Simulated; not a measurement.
# Mo2C (P-3m1): further runs

One crystal, Mo2C, is run at these levels: PBEsol+U; tasks: band structure.

Everything below comes from runs of the program. Logs are shortened: lines on timing, memory, paths and dates and some standing lists are left out, and cuts for length are marked.

### 1 The structure

It takes space group P-3m1 (No. 164, trigonal). The conventional cell has a = 3.056 Å, b = 3.056 Å, c = 4.639 Å, α = 90.00°, β = 90.00°, γ = 120.00°. Around Mo (site symmetry 3m) lie 3 C at 2.11 Å. C (site symmetry -3m) is surrounded by 6 Mo at 2.11 Å.

The cell comes from a database or a generator and needn't be the stable form of this composition.

### 2 Band structure, PBEsol+U

The input, input.yaml:

```yaml
crystal:
  lattice:
    - [3.0560497016, 0.0, 0.0]
    - [-1.5280248508, 2.6466166768, 0.0]
    - [0.0, 0.0, 4.63895685]
  atoms:
    - { symbol: Mo, position: [0.6666666667, 0.3333333333, 0.75023157] }
    - { symbol: Mo, position: [0.3333333333, 0.6666666667, 0.24976843] }
    - { symbol: C, position: [0.0, 0.0, 0.5] }
hamiltonian:
  xc: pbesol
  pseudopotentials: { kind: paw }
  hubbard: { sites: [{ species: Mo, l: d, u_eff: 3.0 }] }
kpoints:
  mp_grid: { grid: [10, 10, 6] }
  band_path:
    path:
      - [[0.0, 0.0, 0.0], [0.5, 0.0, 0.0], [0.3333333333, 0.3333333333, 0.0], [0.0, 0.0, 0.0], [0.0, 0.0, 0.5], [0.5, 0.0, 0.5], [0.3333333333, 0.3333333333, 0.5], [0.0, 0.0, 0.5]]
      - [[0.5, 0.0, 0.5], [0.5, 0.0, 0.0]]
      - [[0.3333333333, 0.3333333333, 0.0], [0.3333333333, 0.3333333333, 0.5]]
    npoints: 14
scf:
  occupations: { method: fermi_dirac, width: 0.05 }
  n_extra_bands: 7
output:
  forces: true
  stress: true
  eigenvalues: true
  fatbands: false
  write_density: true
  write_potential: true
  elf: true
  volumetric_format: npy
```

Potentials or basis: built-in PAW.

Command:

```console
> dft run input.yaml --threads 2 --pin off --max-ram 5632MiB --backend cpu --events-out ev --progress --plain --runs-dir out
```

Output:

```text
Warning: RAYON_NUM_THREADS=2 ignored (pool sized by the plan → 2); use --threads N
Mo: projections on atomic orbitals take those of the free atom [Ar 3d10] 4s2 4p6 4d5 5s1, of charge +0.00 (hamiltonian.pseudopotentials.projection_atoms); the dataset's partial waves leave at most 6.0e-6 of an orbital's norm unspanned inside its sphere
C: projections on atomic orbitals take those of the free atom [He] 2s2 2p2, of charge +0.00 (hamiltonian.pseudopotentials.projection_atoms); the dataset's partial waves leave at most 3.7e-9 of an orbital's norm unspanned inside its sphere
scf.n_extra_bands = 7 over 16 filled bands (N_el = 32.0): the run solves 23 bands
Engine: dft, x86_64-unknown-linux-gnu
Pseudopotentials: kind: paw
Pseudopotential: Mo, paw, valence charge 14, recommended cutoff 420 eV (normal), Mo.paw
Pseudopotential: C, paw, valence charge 4, recommended cutoff 420 eV (normal), C.paw
Functional definition: PBEsol
  exchange = pbesol_x
  correlation = pbesol_c
Crystal: 3 atoms, lattice volume = 37.521 Å³
Basis set: ecut = 420 eV, 735 PW (Γ), exchange–correlation on 48×48×64 points (8 copies of the dense FFT grid, shifted against one another)
Bands: 23, of which v1, the nominal top of the filled ones, is band 16 counted from 1 (15 counted from 0)
Symmetry: 12 space group operations
Space group: P-3m1 (ITA 164), of the structure as read, at distance tolerance 3.3e-5 Å
k-points: 72 of 600
Non-local potential: Mo, projectors of the file, l = 0: 3, l = 1: 2, l = 2: 2, l = 3: 1
Non-local potential: C, projectors of the file, l = 0: 2, l = 1: 2, l = 2: 1
PAW form: soft (Blöchl's): semilocal exchange-correlation on the pseudo side does not see the compensation charge
PAW frozen core: Mo, regenerated for the run's functional, and the local potential with it (the file was generated under x = pbe(κ = 0.804, μ = 0.2195149727645171), c = pbe(β = 0.06672455060314922))
PAW frozen core: C, regenerated for the run's functional, and the local potential with it (the file was generated under x = pbe(κ = 0.804, μ = 0.2195149727645171), c = pbe(β = 0.06672455060314922))
PAW one-centre angular grid: Mo, 590 points (default); XC on 64 Gauss nodes
PAW one-centre angular grid: C, 110 points (default); XC on 64 Gauss nodes
Initial density: superposition of atomic densities (chi_scale 0.1, normalization cell, long waves of neutral atoms under a Hubbard term (reshape's long-wave potential 0.01 eV rms, cloud 2.30 Å wide))
Initial wavefunctions: pseudopotential atomic-orbital guess
Functional: x = pbesol(κ = 0.804, μ = 0.12345679012345678), c = pbesol(β = 0.046)
SCF iter   1: F=—  HF=-10037.796615 eV  |F-HF|=—  |Δ(HF+E_count)|=         —  Δρ=1.55e-1  dr2=1.28e1  ethr=3.10e-3  ⟨swp⟩=5.7  Hψ=7312  notcnv=0  defer=10
preconditioner: auto → none  [metal: Δε(μ)=0.024 eV  Ē_g=8.979 eV  σ=0.050 eV  W_gap=0.12  n_scr=8 (ndim 8)  ℏωp=24.2 eV  f_vac=0.000  D(μ)=2.33/eV (n_scr^D=22)  sad-step TF]
SCF iter   2: F=—  HF=-10034.787151 eV  |F-HF|=—  |Δ(HF+E_count)|=    3.01e0  Δρ=5.26e-2  dr2=1.12e0  ethr=3.10e-3  ⟨swp⟩=2.9  Hψ=3632  notcnv=0  defer=68
SCF iter   3: F=—  HF=-10034.510903 eV  |F-HF|=—  |Δ(HF+E_count)|=   2.76e-1  Δρ=1.39e-2  dr2=3.42e-2  ethr=3.10e-3  ⟨swp⟩=2.5  Hψ=3122  notcnv=0  defer=65
SCF iter   4: F=—  HF=-10034.534095 eV  |F-HF|=—  |Δ(HF+E_count)|=   2.32e-2  Δρ=8.25e-3  dr2=6.30e-2  ethr=1.07e-4  ⟨swp⟩=2.2  Hψ=3070  notcnv=0  defer=65
SCF iter   5: F=—  HF=-10034.523840 eV  |F-HF|=—  |Δ(HF+E_count)|=   1.03e-2  Δρ=2.37e-3  dr2=6.07e-3  ethr=1.07e-4  ⟨swp⟩=2.1  Hψ=2640  notcnv=0  defer=65
SCF iter   6: F=—  HF=-10034.522623 eV  |F-HF|=—  |Δ(HF+E_count)|=   1.22e-3  Δρ=6.62e-4  dr2=1.22e-4  ethr=1.90e-5  ⟨swp⟩=1.6  Hψ=2308  notcnv=0  defer=62
SCF iter   7: F=—  HF=-10034.522731 eV  |F-HF|=—  |Δ(HF+E_count)|=   1.08e-4  Δρ=1.44e-4  dr2=4.77e-6  ethr=3.81e-7  ⟨swp⟩=2.0  Hψ=2158  notcnv=0  defer=62
SCF iter   8: F=—  HF=-10034.522732 eV  |F-HF|=—  |Δ(HF+E_count)|=   1.08e-6  Δρ=2.76e-5  dr2=1.28e-7  ethr=1.49e-8  ⟨swp⟩=2.0  Hψ=2199  notcnv=0  defer=62
SCF iter   9: F=-10034.522732 eV  HF=-10034.522732 eV  |F-HF|=1.94e-9  |Δ(HF+E_count)|=   7.06e-8  Δρ=5.85e-6  dr2=8.71e-9  ethr=3.13e-10  ⟨swp⟩=12.5  Hψ=10555  notcnv=0
SCF 1 converged in 9 iterations: F = -10034.522732 eV  dr2 = 8.71e-9
NSCF: frozen V_eff on 129 k-points
SCF converged after 9 iterations
Free energy (F): -10034.522732 eV
Harris-Foulkes:  -10034.522732 eV  (|F-HF|=1.94e-9)
Internal energy: -10034.506625 eV  (E = F + TS)
E sigma→0 (E₀):  -10034.514679 eV
Entropy (-TS):   -0.016107 eV (-5.369 meV/atom)
Fermi energy:    19.697940 eV
--- Per-component energies (eV) ---
  E_band       = -117.449758
  E_kinetic    = 970.800329
  E_local      = -1743.310427  (includes V_loc(G=0)·N_el)
  E_nonlocal   = 314.744618
  E_hartree    = 576.887781
  E_xc         = -413.287808
  E_vxc        = -517.317251  (∫ρ·V_xc dr)
  E_hubbard    = 7.460766  (on-site DFT+U / exact-exchange correction)
  E_vhub       = -0.452016  (the Hubbard potential's part of the band-sum identity)
  E_paw        = -6382.034014  (= ΣΔE_a)
  E_vpaw       = -295.689592  (= ΣTr[D̂ρ^β])
  E_aug_tail   = 0.000051  (compensation charges beyond the density's cutoff)
  E_ewald      = -3366.207619
  E_core_change = 0.439699  (= ΣΔE_core)
  E_smearing   = -0.016107  (= −TS)
  E_closure    = 0.000000  (closes the sum)
  Σ components = -10034.522732   (vs F -10034.522732, Δ=0.00e0)
--- Forces (eV/Å), atoms counted from 1 ---
  atom   1  Mo     0.00000000    -0.00000000    -0.10677558
  atom   2  Mo     0.00000000     0.00000000     0.10677558
  atom   3  C      0.00000000    -0.00000000     0.00000000
  max |Σ_I F_I| component: 3.70e-17 eV/Å
--- Stress (GPa, compression-positive) ---
       -6.354944       0.000000       0.000000
       -0.000000      -6.354944       0.000000
        0.000000       0.000000      -4.886403
  P = ⅓ Tr σ = -5.8654 GPa (-58.654 kbar)
--- Band table (eV; the first three rows and the last of 72) ---
  k-point 0: bands = ["-41.7413", "-41.5751", "-16.3257", "-15.6168", "-15.6168", "-15.4681", "-15.4681", "-15.3020", "6.6740", "12.4612", "14.6470", "14.6470", "17.2404", "18.4345", "18.4450", "18.4450", "18.6173", "18.6173", "20.3222", "20.3222", "21.7435", "26.5342", "26.5342"]
  k-point 1: bands = ["-41.7303", "-41.5863", "-16.2619", "-15.6070", "-15.6070", "-15.4782", "-15.4782", "-15.3737", "6.7721", "12.4042", "14.5572", "14.5572", "17.1871", "18.1909", "18.2457", "18.2457", "18.8801", "18.8801", "20.6630", "20.6630", "22.2107", "26.0215", "26.0215"]
  k-point 2: bands = ["-41.7005", "-41.6167", "-16.0867", "-15.5799", "-15.5799", "-15.5645", "-15.5055", "-15.5055", "6.9808", "12.2613", "14.4015", "14.4015", "17.0974", "17.8504", "17.8586", "17.8586", "19.6939", "19.6939", "21.0937", "21.0937", "23.0087", "25.0196", "25.0196"]
  k-point 71: bands = ["-41.5894", "-41.5884", "-16.1602", "-16.1461", "-15.9546", "-15.8900", "-15.4840", "-15.4809", "7.8473", "13.2773", "13.4254", "14.6277", "17.1916", "17.4440", "17.5101", "19.0682", "19.9498", "20.7333", "22.5675", "23.0387", "24.6376", "25.1179", "27.2716"]
Occupation matrices written to <dir>
```

It took 7.4 s on 2 threads of AMD EPYC (Zen 3), shared host; peak memory 0.42 GiB.

Results:

- Free energy: -10034.5227 eV
- Pressure: -5.9 GPa
- Largest force: 0.107 eV/Å
- Band gap on the k mesh: none (metal or under the smearing width)

Forces in eV/Å, atoms in the order of the input:
```
Mo   0.000  0.000 -0.107
Mo   0.000  0.000  0.107
C    0.000  0.000  0.000
```

Levels at the corners of the path, in eV from the Fermi level:
| point | band 13 | band 14 | band 15 | band 16 | band 17 | band 18 | band 19 | band 20 |
| --- | --- | --- | --- | --- | --- | --- | --- | --- |
| Γ | -2.46 | -1.26 | -1.25 | -1.25 | -1.08 | -1.08 | 0.62 | 0.62 |
| M | -4.76 | -2.68 | -1.27 | 1.23 | 1.90 | 2.53 | 2.64 | 2.88 |
| K | -3.65 | -3.08 | -3.08 | 1.57 | 1.57 | 1.91 | 1.94 | 1.94 |
| Γ | -2.46 | -1.26 | -1.25 | -1.25 | -1.08 | -1.08 | 0.62 | 0.62 |
| A | -2.62 | -2.00 | -2.00 | -1.99 | 0.61 | 0.61 | 1.39 | 1.39 |
| L | -3.58 | -1.86 | -1.48 | -0.49 | 0.72 | 1.61 | 2.11 | 2.61 |
| H | -2.56 | -2.18 | -2.18 | -0.43 | 0.47 | 0.47 | 3.24 | 3.24 |
| A | -2.62 | -2.00 | -2.00 | -1.99 | 0.61 | 0.61 | 1.39 | 1.39 |
| L | -3.58 | -1.86 | -1.48 | -0.49 | 0.72 | 1.61 | 2.11 | 2.61 |
| M | -4.76 | -2.68 | -1.27 | 1.23 | 1.90 | 2.53 | 2.64 | 2.88 |
| K | -3.65 | -3.08 | -3.08 | 1.57 | 1.57 | 1.91 | 1.94 | 1.94 |
| H | -2.56 | -2.18 | -2.18 | -0.43 | 0.47 | 0.47 | 3.24 | 3.24 |

Eigenvalues of the final occupation matrices:
```tsv
site	spin	trace	eigenvalues
site 1	1	2.56	0.48 0.48 0.50 0.55 0.55
site 2	1	2.56	0.48 0.48 0.50 0.55 0.55
```

Caveat: U without spin polarisation on a metal has little footing; the PAW data sets come from PBE, with cores solved anew for the run's functional, which leaves a small shift of forces and pressure; the U is typed as a test and isn't derived for this compound.

### 3 Band structure, PBEsol+U

Changes to input.yaml since step 2:

```diff
@@ -12,3 +12,3 @@
   pseudopotentials: { kind: paw }
-  hubbard: { sites: [{ species: Mo, l: d, u_eff: 3.0 }] }
+  hubbard: { sites: [{ species: Mo, l: d, u_eff: 4.0 }] }
 kpoints:
@@ -28,6 +28,2 @@
   eigenvalues: true
-  fatbands: false
-  write_density: true
-  write_potential: true
-  elf: true
-  volumetric_format: npy
+  fatbands: true
```

Potentials or basis: built-in PAW.

Command:

```console
> dft run input.yaml --threads 2 --pin off --max-ram 5632MiB --backend cpu --events-out ev --progress --plain --runs-dir out
```

Wall time 9.3 s (2 threads of AMD EPYC (Zen 3), shared host); peak memory 0.4 GiB.

It converged, with:

```yaml
Free_energy: -10032.0376 eV
Pressure: -5.8 GPa
Largest_force: 0.103 eV/Å
Band_gap_on_the_k_mesh: none (metal or under the smearing width)
```

Forces on the atoms (eV/Å):
```
Mo   0.000  0.000 -0.103
Mo   0.000  0.000  0.103
C    0.000  0.000  0.000
```

Stress tensor (GPa, compression positive):
```
-6.19  0.00  0.00
 0.00 -6.19  0.00
 0.00  0.00 -5.05
```

Levels at the corners of the path, in eV from the Fermi level:
| point | band 13 | band 14 | band 15 | band 16 | band 17 | band 18 | band 19 | band 20 |
| --- | --- | --- | --- | --- | --- | --- | --- | --- |
| Γ | -2.46 | -1.31 | -1.31 | -1.26 | -1.06 | -1.06 | 0.65 | 0.65 |
| M | -4.73 | -2.70 | -1.29 | 1.27 | 1.83 | 2.54 | 2.67 | 2.89 |
| K | -3.62 | -3.13 | -3.13 | 1.59 | 1.59 | 1.92 | 1.94 | 1.94 |
| Γ | -2.46 | -1.31 | -1.31 | -1.26 | -1.06 | -1.06 | 0.65 | 0.65 |
| A | -2.62 | -1.99 | -1.96 | -1.96 | 0.54 | 0.54 | 1.42 | 1.42 |
| L | -3.55 | -1.89 | -1.50 | -0.55 | 0.72 | 1.64 | 2.14 | 2.61 |
| H | -2.58 | -2.21 | -2.21 | -0.40 | 0.48 | 0.48 | 3.25 | 3.25 |
| A | -2.62 | -1.99 | -1.96 | -1.96 | 0.54 | 0.54 | 1.42 | 1.42 |
| L | -3.55 | -1.89 | -1.50 | -0.55 | 0.72 | 1.64 | 2.14 | 2.61 |
| M | -4.73 | -2.70 | -1.29 | 1.27 | 1.83 | 2.54 | 2.67 | 2.89 |
| K | -3.62 | -3.13 | -3.13 | 1.59 | 1.59 | 1.92 | 1.94 | 1.94 |
| H | -2.58 | -2.21 | -2.21 | -0.40 | 0.48 | 0.48 | 3.25 | 3.25 |

Eigenvalues of the final occupation matrices:
| site | spin | trace | eigenvalues |
| --- | --- | --- | --- |
| site 1 | 1 | 2.56 | 0.47 0.47 0.50 0.56 0.56 |
| site 2 | 1 | 2.56 | 0.47 0.47 0.50 0.56 0.56 |

Caveat: U without spin polarisation on a metal has little footing; the PAW data sets come from PBE, with cores solved anew for the run's functional, which leaves a small shift of forces and pressure; the U is typed as a test and isn't derived for this compound.
